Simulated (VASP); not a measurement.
A run of VASP 6.6.1 is set up as follows.

File POSCAR:

```
WS2
1.0
    3.1293833394      0.0000000000      0.0000000000
   -1.5646916696      2.7101254662      0.0000000000
    0.0000000000      0.0000000000     39.8750000000
  S               W
     8     4
Direct
     0.3333333300000021    0.6666666699999979    0.2317090202101600
     0.3333333300000021    0.6666666699999979    0.3100749978824285
     0.6666666699999979    0.3333333300000021    0.3843413094562161
     0.6666666699999979    0.3333333300000021    0.4627595504431170
     0.3333333300000021    0.6666666699999979    0.5372404495568831
     0.3333333300000021    0.6666666699999979    0.6156586905437839
     0.6666666699999979    0.3333333300000021    0.6899250021175715
     0.6666666699999979    0.3333333300000021    0.7682909797898401
     0.6666666699999979    0.3333333300000021    0.2708556394757332
     0.3333333300000021    0.6666666699999979    0.4235526256622630
     0.6666666699999979    0.3333333300000021    0.5764473743377370
     0.3333333300000021    0.6666666699999979    0.7291443605242668
```

The input INCAR.step1:

```
SYSTEM = WS2
PREC     = Accurate       ! precision mode
ENCUT    = 600            ! plane-wave cutoff, eV
EDIFF    = 1E-8           ! SCF threshold, eV
ISMEAR   = 0              ! smearing method
SIGMA    = 0.03           ! smearing width, eV
LREAL    = .False.        ! projectors in reciprocal space
LASPH    = .True.         ! aspherical terms in the spheres
NELM     = 80             ! most SCF steps
ALGO     = Normal         ! electronic algorithm
ISIF     = 2              ! what is computed and relaxed
LWAVE    = .False.        ! write WAVECAR
LCHARG   = .False.        ! write CHGCAR
GGA      = CA             ! functional
LATTICE_CONSTRAINTS= .TRUE. .TRUE. .FALSE.
KPAR     = 8            
IBRION   = 2              ! ionic algorithm
NSW      = 40             ! ionic steps
EDIFFG   = -0.002         ! ionic threshold
```

Contents of INCAR.step2:

```
SYSTEM = WS2
PREC     = Accurate       ! precision mode
ENCUT    = 600            ! plane-wave cutoff, eV
EDIFF    = 1E-8           ! SCF threshold, eV
ISMEAR   = 0              ! smearing method
SIGMA    = 0.03           ! smearing width, eV
LREAL    = .False.        ! projectors in reciprocal space
LASPH    = .True.         ! aspherical terms in the spheres
NELM     = 80             ! most SCF steps
ALGO     = Normal         ! electronic algorithm
ISIF     = 2              ! what is computed and relaxed
LWAVE    = .False.        ! write WAVECAR
LCHARG   = .False.        ! write CHGCAR
GGA      = CA             ! functional
LATTICE_CONSTRAINTS= .TRUE. .TRUE. .FALSE.
KPAR     = 8            
IBRION   = 6              ! ionic algorithm
NFREE    = 2            
POTIM    = 0.015          ! step
NSW      = 1              ! ionic steps
```

The input KPOINTS:

```
regular mesh
0
Gamma
  12 12 1
  0 0 0
```

Potentials or basis: VASP PAW LDA potentials, release 64 (S, W_sv).

Command:

```console
$ cat potpaw_LDA.64/S/POTCAR potpaw_LDA.64/W_sv/POTCAR > POTCAR
$ cp INCAR.step1 INCAR
$ mpirun -np 8 vasp_std > vasp.out
$ cp CONTCAR POSCAR
$ cp INCAR.step2 INCAR
$ mpirun -np 8 vasp_std > vasp.out
```

(1) What does it give for the highest phonon frequency at Γ, LO-TO splitting left out?

Answers

(1) 441 cm⁻¹.

The LDA phonon run behind this took 60 min of wall time on 8 MPI ranks of AMD EPYC 9R45 (Zen 5). The host was shared with other jobs.
